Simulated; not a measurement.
# AlN with Ni replacing Al, one structure, two calculations

Cell: a supercell of AlN (wurtzite type, P6_3mc) built from a structure deposited in the COD, with the ions relaxed around the defect (PBE).

```
Ni Al N
1.0
     6.22600    0.00000    0.00000
    -3.11300    5.39187    0.00000
     0.00000    0.00000    9.96200
Ni Al N
1 15 16
Cartesian
  0.0000 1.7973 0.0201
  0.0000 1.7973 4.9613
  -1.5486 4.4978 -0.0069
  -1.5566 4.4932 4.9780
  3.1130 1.7882 -0.0069
  3.1130 1.7974 4.9780
  1.5486 4.4978 -0.0069
  1.5566 4.4932 4.9780
  1.5518 0.9014 2.4778
  1.5583 0.8976 7.4891
  0.0000 3.5891 2.4778
  0.0000 3.5967 7.4891
  4.6742 0.9014 2.4778
  4.6677 0.8976 7.4891
  3.1130 3.5946 2.4757
  3.1130 3.5946 7.4787
  0.0000 1.7973 2.0243
  0.0000 1.7973 6.8652
  -1.5567 4.4931 1.9085
  -1.5630 4.4895 6.8650
  3.1130 1.7975 1.9085
  3.1130 1.8048 6.8650
  1.5567 4.4931 1.9085
  1.5630 4.4895 6.8650
  1.5652 0.8936 4.3945
  1.6238 0.8598 9.3504
  0.0000 3.6047 4.3945
  0.0000 3.6724 9.3504
  4.6608 0.8936 4.3945
  4.6022 0.8598 9.3504
  3.1130 3.5946 4.3793
  3.1130 3.5946 9.3748
```

Atom numbers follow the list; atoms alike are taken as one site, whose name carries the number of the first.

First run. Level of theory: DFT, PBE, plane waves and PAW, scalar-relativistic, collinear spin, 420 eV cutoff, Γ-centred 4×4×2 k-points, Fermi–Dirac smearing 0.01 eV, cell charge -1. Start moments as typed (μB): 2 on each Ni, none on the rest.

| site | atom | V_zz (10²¹ V/m²) | η | m (μB) |
| --- | --- | --- | --- | --- |
| Ni | 1 | 7.33 | 0.00 | 1.28 |
| Al3 | 3 | 1.29 | 0.20 | 0.00 |
| Al5 | 5 | 1.29 | 0.20 | 0.00 |
| Al11 | 11 | 1.36 | 0.93 | 0.00 |
| Al10 | 10 | -0.78 | 0.04 | 0.00 |
| Al12 | 12 | -0.78 | 0.04 | 0.00 |
| N17 | 17 | 1.48 | 0.00 | 0.08 |
| N21 | 21 | 0.14 | 0.80 | 0.00 |
| N20 | 20 | -0.27 | 0.01 | 0.00 |
| N22 | 22 | -0.27 | 0.01 | 0.00 |
| N25 | 25 | -0.34 | 0.14 | 0.00 |
| N26 | 26 | 1.11 | 0.27 | 0.10 |
| N28 | 28 | 1.11 | 0.27 | 0.10 |
| N32 | 32 | 0.29 | 0.00 | 0.00 |

Second run. The same atoms and settings, except that the functional is r2SCAN and the cutoff is 500 eV.

Task: Given the first result, estimate the second.

Result: 

```
site  atom   V_zz     η  change of V_zz  m (μB)
  Ni     1  -8.97  0.44               –    1.48
 Al3     3   1.34  0.23           +0.05    0.00
 Al5     5   1.33  0.03           +0.04    0.00
Al11    11   1.37  0.93           +0.01    0.00
Al10    10  -0.81  0.06           -0.03    0.00
Al12    12  -0.76  0.04           +0.02    0.00
 N17    17   1.14  0.26           -0.34    0.06
 N21    21  -0.15  0.92               –    0.00
 N20    20  -0.30  0.07           -0.03    0.00
 N22    22  -0.26  0.12           +0.01    0.00
 N25    25  -0.40  0.14           -0.06    0.00
 N26    26   1.19  0.73           +0.08    0.07
 N28    28  -1.12  0.33           -2.23    0.04
 N32    32   0.30  0.12           +0.01    0.00
```

The largest change of V_zz along a kept axis is on N28, from 1.11 to -1.12. The whole tensor moves most on Ni, by 7.83 along its most changed direction. Where |V_zz| stays above 0.1 and the axes keep their order, η moves most on N26, from 0.27 to 0.73. On N28 V_xx and V_yy change places (or their axes turn by over 50°), so the two values of η hide a larger change. V_zz changes sign on N28 (axis turned by 37°). On Ni, N21 the largest principal value lies along another axis in the second run, so the two V_zz can't be compared directly. The table leaves out 10 of the 24 sites, with |V_zz| up to 1.36; their tensors move by 0.04 at most along any direction. The statements above cover all sites. The first run finds no gap above 0.1 eV, the second does.

The defect repeats with the cell of 32 atoms, so it feels its images: sites between two images don't show the values beside a lone defect, and zeros or small values of η there can come from the images' arrangement. Al and N carry a gradient in the pure host already, so the values there aren't the defect's effect alone. A uniform background compensates the cell's charge.
For the first run: The centre was started off its lattice site, so that it could distort. The defect cell has no gap above 0.1 eV on its mesh, so the values can hang on the smearing and the k-mesh. With these PAW files V_zz is typically within 2 to 3 % of all-electron values, but misses above 10 % occur on Ni.
For the second run: The electronic state that the run reached has lower symmetry than the atoms (orbital or charge order), so like atoms can differ and cubic sites can carry a gradient. The program didn't check the stability of this electronic state in full, so a lower one may lie near. With these PAW files V_zz is typically within 2 to 3 % of all-electron values, but misses above 10 % occur on Al, Ni. With a gap of 0.9 eV on this mesh, small gradients can still move by 0.1 × 10²¹ V/m² or more as the k-mesh gets denser.

Run times: of two timed runs behind this (inputs of 32 atoms), the shorter took 56 s of wall time and the longer 6.4 min, on 4 threads of Intel Xeon Platinum 8488C (Sapphire Rapids). Launch command: `dft run input.yaml --threads 4 --pin off --max-ram 8192MiB --backend cpu --events-out ev --progress --plain --runs-dir out`. The machines were shared, so the times are rough. The program was a development build.
